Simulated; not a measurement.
## Lu under changes of volume

One of the cells (29.496 Å³/atom); the others are scaled copies at fixed shape and fractional positions:

```
Lu
1.0
     3.50310    0.00000    0.00000
    -1.75155    3.03377    0.00000
     0.00000    0.00000    5.55090
Lu
2
Cartesian
  1.7516 1.0113 4.1632
  0.0000 2.0225 1.3877
```

* Program: an electronic-structure code
* Functional: r2SCAN
* Potentials or basis: all-electron LAPW, scalar-relativistic
* Cutoff: 173 eV (chosen from the basis error)
* Basis error allowed: 0.001 eV/atom
* k mesh: 9 × 9 × 5
* Occupations: fermi-dirac, width 0.05 eV
* Spin: no spin polarisation

```csv
volume (Å³/atom),energy over the lowest point (meV/atom),pressure (GPa)
27.727,9.99,2.5
28.317,3.07,1.4
28.906,0.00,0.3
29.496,0.51,-0.6
30.086,4.36,-1.5
30.676,?,?
31.266,21.10,-3.0
```

Task: What does the run at 30.676 Å³/atom give?

Result: Energy over the lowest point 11.30 meV/atom; pressure -2.3 GPa.

Worked out: A Birch-Murnaghan fit of order 3 (a polynomial in V^(-2/3)) to the other rows has its minimum at 29.11 Å³/atom with B0 = V·E''(V) = 47 GPa (rough, since the energies scatter) at fixed shape and positions, which overstates the stiffness. It gives 11.29 meV/atom at 30.676 Å³/atom, against the run's 11.30, and -dE/dV = -2.3 GPa, against -2.3.

Energies are extrapolated to zero smearing.

Timing: 7 timed runs behind this (r2SCAN single point; inputs of 2 atoms) took 18 s of wall time each, on one thread of Arm Neoverse V1. Launch command: `dft run input.yaml --threads 1 --pin off --max-ram 3072MiB --backend cpu --events-out ev --progress --plain --runs-dir out`. The hosts were shared, so the times are rough. The program was a development build.
